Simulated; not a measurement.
Input of a run:

Contents of input.yaml:

```yaml
crystal:
  lattice:
    - [4.01788737, 0.0, 0.0]
    - [0.5492218058, 3.9801726503, 0.0]
    - [-2.2835545878, -1.9900863251, 2.6397639632]
  atoms:
    - { symbol: As, position: [0.415946, 0.415946, 0.0] }
    - { symbol: Ge, position: [0.998054, 0.998054, 0.0] }
hamiltonian:
  xc: pbe
  pseudopotentials: { kind: paw }
kpoints:
  mp_grid: { grid: [10, 10, 10] }
scf:
  occupations: { method: gaussian, width: 0.1 }
output:
  forces: true
  stress: true
  eigenvalues: true
```

Potentials or basis: built-in PAW.

Run with:

```sh
$ dft run input.yaml --threads 2 --pin off --max-ram 5632MiB --backend cpu --events-out ev --progress --plain --runs-dir out
```

(1) What does it give for the pressure?

(2) Predict the largest force.

(3) Predict the band gap on the k mesh.

## Answers

(1) -0.1 GPa.

(2) 0.019 eV/Å.

(3) none (metal or under the smearing width).
